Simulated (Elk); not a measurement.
**Deep levels in Sb**

```yaml
crystal:
  lattice:
    - [3.16464, 0.00000, 0.00000]
    - [0.00000, 4.34376, 0.00000]
    - [-0.12765, 0.00000, 4.40589]
  atoms:
    - { symbol: Sb, position: [0.95665, 0.75000, 0.76353] }
    - { symbol: Sb, position: [0.04335, 0.25000, 0.23647] }
```

Atom numbers follow the list: Sb1, Sb2.

The cell is the one relaxed in the Materials Project (mp-632286), not relaxed further here; entries there can be hypothetical.

Computed with DFT, PBE, all-electron APW+lo, Dirac cores, scalar-relativistic bands (Elk 11.2.3 with local patches).

Settings: a Γ-centred 10×8×8 k mesh, Fermi–Dirac smearing of 0.0544 eV, R·Kmax = 8 on the mean sphere radius, lmax = 10, no spin polarisation; no run of a second program bears this one out, and levels, gaps and moments can depend on Elk's basis and start.

Levels are Kohn–Sham eigenvalues in eV below the Fermi level. Cores are solved by the Dirac equation on point nuclei, without Breit or QED terms; the bands are scalar-relativistic. These are initial-state values: measured binding energies are usually larger (except deep s levels of the heaviest atoms), while splittings and shifts carry over better.

Sb1 (sphere radius 2.60 bohr, 48.92 e inside): 1s 30280.8, 2s 4602.7, 2p1/2 4305.6, 2p3/2 4053.7, 3s 898.83, 3p1/2 777.41, 3p3/2 730.95, 3d3/2 516.64, 3d5/2 506.99, 4s 144.24, 4p1/2 103.20, 4p3/2 94.61

(1) What are the spin–orbit splittings of the core shells of Sb1?

Shifts from these values (positive: deeper below the Fermi level) under changes of the run:

```
               change  Sb1 1s (eV)  Sb1 4p3/2 (eV)
    functional PBEsol            ?               ?
volume scaled by 1.03        -0.01           -0.02
volume scaled by 0.97        +0.01           +0.02
```

(2) Give the missing entry: row "functional PBEsol", column "Sb1 4p3/2 (eV)".

(3) Fill in "Sb1 1s (eV)" for the row "functional PBEsol".

Answers

(1) 2p 251.9 eV, 3p 46.5 eV, 3d 9.6 eV, 4p 8.6 eV.

(2) -0.21.

(3) -15.65.

Timing: 4 timed runs behind this (inputs of 2 atoms) took 2.2 to 3.9 min of wall time each, on one thread of Arm Neoverse N1 (where recorded). Launch command of the longest: `OMP_NUM_THREADS=1 elk`. Some hosts were shared with other jobs, which can slow a run.
